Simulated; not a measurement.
Write the native input for the program that does the following.

```
Task                                : band structure
Functional                          : PBEsol
Potentials or basis                 : built-in PAW
Cutoff                              : 420 eV (not typed: the program's choice for these potentials)
k mesh                              : 8 × 8 × 8
Occupations                         : fermi-dirac, width 0.05 eV
Spin                                : no spin polarisation
Path                                : [["G", "L", "B1"], ["B", "Z", "G", "X"], ["Q", "F", "P1", "Z"], ["L", "P"]]
Points for each segment of the path : 14
```

Crystal: Ba2N.

```
Ba N
1.0
     2.01450    1.16307    7.47500
    -2.01450    1.16307    7.47500
     0.00000   -2.32614    7.47500
Ba N
2 1
Cartesian
  0.0000 0.0000 16.4494
  0.0000 0.0000 5.9756
  0.0000 0.0000 0.0000
```

These files were run (other wordings do the same):

input.yaml

```yaml
crystal:
  lattice:
    - [2.0145, 1.1630721173, 7.475]
    - [-2.0145, 1.1630721173, 7.475]
    - [0.0, -2.3261442346, 7.475]
  atoms:
    - { symbol: Ba, position: [0.73353, 0.73353, 0.73353] }
    - { symbol: Ba, position: [0.26647, 0.26647, 0.26647] }
    - { symbol: "N", position: [0.0, 0.0, 0.0] }
hamiltonian:
  xc: pbesol
  pseudopotentials: { kind: paw }
kpoints:
  mp_grid: { grid: [8, 8, 8] }
  band_path:
    path:
      - [[0.0, 0.0, 0.0], [0.5, 0.0, 0.0], [0.5, 0.1828065219, -0.1828065219]]
      - [[0.8171934781, 0.5, 0.1828065219], [0.5, 0.5, 0.5], [0.0, 0.0, 0.0], [0.341403261, 0.0, -0.341403261]]
      - [[0.658596739, 0.341403261, 0.0], [0.5, 0.5, 0.0], [0.658596739, 0.658596739, 0.1828065219], [0.5, 0.5, 0.5]]
      - [[0.5, 0.0, 0.0], [0.8171934781, 0.341403261, 0.341403261]]
    npoints: 14
scf:
  occupations: { method: fermi_dirac, width: 0.05 }
  n_extra_bands: 7
output:
  forces: true
  stress: true
  eigenvalues: true
  fatbands: true
```

Potentials or basis: built-in PAW.

The run is started by

```console
$ dft run input.yaml --threads 2 --pin off --max-ram 5632MiB --backend cpu --events-out ev --progress --plain --runs-dir out
```

It gave:

```json
{"Pressure": "-1.8 GPa", "Largest force": "0.348 eV/Å", "Band gap on the k mesh": "none (metal or under the smearing width)"}
```

Caveat: spin-orbit coupling is left out, which moves the levels of the heavy elements; the PAW data sets come from PBE, with cores solved anew for the run's functional, which leaves a small shift of forces and pressure.

Run time: 12 s on 2 threads of Intel(R) Xeon(R) Platinum 8488C (Sapphire Rapids), with other jobs on the host, peak memory 0.47 GiB.
